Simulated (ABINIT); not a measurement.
# BaFeO3 (Pm-3m) in ABINIT: a series of runs, part 2 of 2

ABINIT 10.8.3 (patched build). Earlier steps stand in the parts before.

## 5. Single point, PBEsol, collinear spin, ferromagnetic start

Contents of run.abi:

```
# Pseudopotentials
pp_dirpath "./"
pseudos "Ba.GGA_PBE-JTH.xml, Fe.GGA_PBE-JTH.xml, O.GGA_PBE-JTH.xml"

# Structure
acell 4.02 4.02 4.02 Angstrom
rprim
     1.0000000000     0.0000000000     0.0000000000
     0.0000000000     1.0000000000     0.0000000000
     0.0000000000     0.0000000000     1.0000000000
ntypat 3
znucl 56 26 8
natom 5
typat 1 2 3 3 3
xred
     0.0000000000     0.0000000000     0.0000000000
     0.5000000000     0.5000000000     0.5000000000
     0.5000000000     0.0000000000     0.5000000000
     0.0000000000     0.5000000000     0.5000000000
     0.5000000000     0.5000000000     0.0000000000

# Plane-wave basis
ecut 23.0
pawecutdg 45.0

# k points
kptopt 1
ngkpt 3 3 3
nshiftk 1
shiftk 0.0 0.0 0.0

# Exchange and correlation
ixc -116133

# Bands and occupations
nband 28
occopt 3
tsmear 0.05 eV

# Spin
nsppol 2
spinat
     0.0000000000     0.0000000000     0.0000000000
     0.0000000000     0.0000000000     3.0000000000
     0.0000000000     0.0000000000     0.0000000000
     0.0000000000     0.0000000000     0.0000000000
     0.0000000000     0.0000000000     0.0000000000

# SCF cycle
nstep 100
tolvrs 1.0e-9

# Output
iomode 3
prtwf 0
prteig 0
prtebands 0
enunit 1
prtden 1
prtvha 1
prtvclmb 1
prtpot 1
```

Potentials or basis: JTH PAW PBE v2.0.

Started as:

```bash
> abinit run.abi > log 2>&1
```

run.abo:

```text
.Version 10.8.3 of ABINIT
 Symmetries : space group Pm -3 m (#221); Bravais cP (primitive cubic)
================================================================================
 Values of the parameters that define the memory need of the present run
     intxc =       0    ionmov =       0      iscf =      17    lmnmax =      18
     lnmax =       6     mgfft =      36  mpssoang =       3    mqgrid =    3001
     natom =       5  nloc_mem =       2    nspden =       2   nspinor =       1
    nsppol =       2      nsym =      48    n1xccc =       1    ntypat =       3
    occopt =       3   xclevel =       2
       mpw =        2318          nfft =       46656          nkpt =           4
 PAW method is used; the additional fine FFT grid is defined by:
   mgfftf=        48    nfftf =    110592
================================================================================
================================================================================
[... 319 lines left out ...]
================================================================================

 -outvars: echo values of variables after computation  --------
            acell      7.5966990261E+00  7.5966990261E+00  7.5966990261E+00 Bohr
           etotal     -1.9860884718E+02
            fcart     -0.0000000000E+00 -0.0000000000E+00 -0.0000000000E+00
                      -0.0000000000E+00 -0.0000000000E+00 -0.0000000000E+00
                      -0.0000000000E+00 -0.0000000000E+00 -0.0000000000E+00
                      -0.0000000000E+00 -0.0000000000E+00 -0.0000000000E+00
                      -0.0000000000E+00 -0.0000000000E+00 -0.0000000000E+00
           strten      4.4147464137E-04  4.4147464137E-04  4.4147464137E-04
                       0.0000000000E+00  0.0000000000E+00  0.0000000000E+00
           xangst      0.0000000000E+00  0.0000000000E+00  0.0000000000E+00
                       2.0100000000E+00  2.0100000000E+00  2.0100000000E+00
                       2.0100000000E+00  0.0000000000E+00  2.0100000000E+00
                       0.0000000000E+00  2.0100000000E+00  2.0100000000E+00
                       2.0100000000E+00  2.0100000000E+00  0.0000000000E+00
             xred      0.0000000000E+00  0.0000000000E+00  0.0000000000E+00
                       5.0000000000E-01  5.0000000000E-01  5.0000000000E-01
                       5.0000000000E-01  0.0000000000E+00  5.0000000000E-01
                       0.0000000000E+00  5.0000000000E-01  5.0000000000E-01
                       5.0000000000E-01  5.0000000000E-01  0.0000000000E+00
 Calculation completed.
```

Hardware: 1 thread of Arm Neoverse N1, shared host.

Results:

```
Free energy                                           : -5404.4221 eV
Band gap on the k mesh                                : none (metal or under the smearing width)
Net moment                                            : 3.54 μB per cell
Site moments                                          : Ba +0.01; Fe +2.97; O +0.13 μB
Valence electrons inside the program's atomic spheres : Ba 6.53; Fe 14.10; O 4.44
```

Caveat: the k mesh is coarse (spacing up to 0.52 Å⁻¹), so the values aren't converged; the cutoff is too short for stress, so the log's stress isn't used; this set's barium file shifts pressures by 1.5 GPa and gaps by 0.1 eV against other sets; the PAW data sets were made with another functional, which shifts forces and pressure a little; a cell with one magnetic atom can't hold antiferromagnetic order, which such compounds often take; semilocal functionals often make such compounds metallic where correlation or magnetic order opens a gap, which also shifts bond lengths.

## 6. Single point, PBE, collinear spin, ferromagnetic start

run.abi: that of step 5 with these lines changed.

```diff
@@ -5,3 +5,3 @@
 # Structure
-acell 4.02 4.02 4.02 Angstrom
+acell 7.596699021 7.596699021 7.596699021
 rprim
@@ -32,3 +32,3 @@
 # Exchange and correlation
-ixc -116133
+ixc 11
 
@@ -55,8 +55,6 @@
 prtwf 0
+prtden 0
 prteig 0
 prtebands 0
-enunit 1
-prtden 1
-prtvha 1
-prtvclmb 1
-prtpot 1
+enunit 2
+prtvol 2
```

Potentials or basis: JTH PAW PBE v2.0.

Started as:

```bash
> abinit run.abi > log 2>&1
```

run.abo:

```text
.Version 10.8.3 of ABINIT
 Symmetries : space group Pm -3 m (#221); Bravais cP (primitive cubic)
================================================================================
 Values of the parameters that define the memory need of the present run
     intxc =       0    ionmov =       0      iscf =      17    lmnmax =      18
     lnmax =       6     mgfft =      36  mpssoang =       3    mqgrid =    3001
     natom =       5  nloc_mem =       2    nspden =       2   nspinor =       1
    nsppol =       2      nsym =      48    n1xccc =       1    ntypat =       3
    occopt =       3   xclevel =       2
       mpw =        2318          nfft =       46656          nkpt =           4
 PAW method is used; the additional fine FFT grid is defined by:
   mgfftf=        48    nfftf =    110592
================================================================================
================================================================================

--------------------------------------------------------------------------------
------------- Echo of variables that govern the present computation ------------
--------------------------------------------------------------------------------
 -outvars: echo values of preprocessed input variables --------
            acell      7.5966990210E+00  7.5966990210E+00  7.5966990210E+00 Bohr
              amu      1.37327000E+02  5.58470000E+01  1.59994000E+01
             ecut      2.30000000E+01 Hartree
[... 477 lines left out ...]
comment             : 'Components of total free energy, including PAW core contributions'
Total energy        : -9.63431755183354E+03
Total energy DC     : -9.63431755744271E+03
Total energy (eV)   : -2.62163136119376E+05
Total energy DC (eV): -2.62163136272010E+05
...

 Cartesian components of stress tensor (hartree/bohr^3)
  sigma(1 1)=  2.29632894E-04  sigma(3 2)=  0.00000000E+00
  sigma(2 2)=  2.29632894E-04  sigma(3 1)=  0.00000000E+00
  sigma(3 3)=  2.29632894E-04  sigma(2 1)=  0.00000000E+00

-Cartesian components of stress tensor (GPa)         [Pressure= -6.7560E+00 GPa]
- sigma(1 1)=  6.75603299E+00  sigma(3 2)=  0.00000000E+00
- sigma(2 2)=  6.75603299E+00  sigma(3 1)=  0.00000000E+00
- sigma(3 3)=  6.75603299E+00  sigma(2 1)=  0.00000000E+00

== END DATASET(S) ==============================================================
================================================================================

 -outvars: echo values of variables after computation  --------
            acell      7.5966990210E+00  7.5966990210E+00  7.5966990210E+00 Bohr
           etotal     -1.9883343220E+02
            fcart     -0.0000000000E+00 -0.0000000000E+00 -0.0000000000E+00
                      -0.0000000000E+00 -0.0000000000E+00 -0.0000000000E+00
                      -0.0000000000E+00 -0.0000000000E+00 -0.0000000000E+00
                      -0.0000000000E+00 -0.0000000000E+00 -0.0000000000E+00
                      -0.0000000000E+00 -0.0000000000E+00 -0.0000000000E+00
           strten      2.2963289393E-04  2.2963289393E-04  2.2963289393E-04
                       0.0000000000E+00  0.0000000000E+00  0.0000000000E+00
           xangst      0.0000000000E+00  0.0000000000E+00  0.0000000000E+00
                       2.0099999986E+00  2.0099999986E+00  2.0099999986E+00
                       2.0099999986E+00  0.0000000000E+00  2.0099999986E+00
                       0.0000000000E+00  2.0099999986E+00  2.0099999986E+00
                       2.0099999986E+00  2.0099999986E+00  0.0000000000E+00
             xred      0.0000000000E+00  0.0000000000E+00  0.0000000000E+00
                       5.0000000000E-01  5.0000000000E-01  5.0000000000E-01
                       5.0000000000E-01  0.0000000000E+00  5.0000000000E-01
                       0.0000000000E+00  5.0000000000E-01  5.0000000000E-01
                       5.0000000000E-01  5.0000000000E-01  0.0000000000E+00
 Calculation completed.
```

Results:

| Quantity | Value |
| --- | --- |
| Free energy | -5410.5333 eV |
| Band gap on the k mesh | none (metal or under the smearing width) |
| Net moment | 3.55 μB per cell |
| Site moments | Ba +0.01; Fe +2.99; O +0.12 μB |
| Valence electrons inside the program's atomic spheres | Ba 6.54; Fe 14.09; O 4.47 |

Caveat: the k mesh is coarse (spacing up to 0.52 Å⁻¹), so the values aren't converged; the cutoff is too short for stress, so the log's stress isn't used; this set's barium file shifts pressures by 1.5 GPa and gaps by 0.1 eV against other sets; a cell with one magnetic atom can't hold antiferromagnetic order, which such compounds often take; semilocal functionals often make such compounds metallic where correlation or magnetic order opens a gap, which also shifts bond lengths. The run has no spin-orbit coupling, so splittings on Ba are missing.

## 7. Overview

```tsv
level	potentials or basis	k mesh	gap on the mesh (eV)	moment (μB)
LDA	JTH PAW LDA v2.0	4 × 4 × 4	none	3.50
LDA	JTH PAW LDA v2.0	3 × 3 × 3	none	3.49
PBE	JTH PAW PBE v2.0	4 × 4 × 4	none	3.57
PBEsol	JTH PAW PBE v2.0	3 × 3 × 3	none	3.54
PBE	JTH PAW PBE v2.0	3 × 3 × 3	none	3.55
```

Alike in all rows: task single point; spin collinear, ferromagnetic start; cell as given; cutoff (eV) 626; smearing fermi-dirac 0.05 eV; the mesh is coarse, so values aren't converged.

Caveats: all runs use coarse meshes; this set's barium file shifts pressures by 1.5 GPa and gaps by 0.1 eV against other sets; a cell with one magnetic atom can't hold antiferromagnetic order, which such compounds often take; semilocal functionals often make such compounds metallic where correlation or magnetic order opens a gap, which also shifts bond lengths; the PAW data sets were made with another functional, which shifts forces and pressure a little (some runs).

Total energies depend on the potentials used, so only differences within one code and one set of settings carry meaning.
